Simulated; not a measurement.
# HfB2: the effect of functional

Crystal: HfB2.

```
Hf B
1.0
     3.09756    0.00000    0.00000
    -1.54878    2.68257    0.00000
     0.00000    0.00000    3.43297
Hf B
1 2
Direct
  0.00000 0.00000 0.00000
  0.66667 0.33333 0.50000
  0.33333 0.66667 0.50000
```

The cell isn't the ideal one: volume scaled by 0.96.

Alike in all runs:

| Item | Value |
| --- | --- |
| Program | unnamed code |
| Task | single point |
| Potentials or basis | all-electron LAPW, scalar-relativistic |
| Basis error allowed | 0.002 eV/atom |
| k mesh | 10 × 10 × 8 |
| Occupations | fermi-dirac, width 0.05 eV |
| Spin | no spin polarisation |

Problem. One run gave: pressure 6.6 GPa. Which functional did it use?
A. PBEsol
B. LDA
C. r2SCAN

Solution. A.

```csv
functional,cutoff,pressure (GPa)
LDA,271 eV (chosen from the basis error),0.3
PBEsol,268 eV (chosen from the basis error),6.6
r2SCAN,267 eV (chosen from the basis error),10.7
```

Time and hardware: 3 timed runs behind this (inputs of 3 atoms) took 7.2 to 7.9 s of wall time each, on 2 threads of Arm Neoverse V1 or Arm Neoverse V2. The hosts were shared, so the times are rough. The program was a development build.
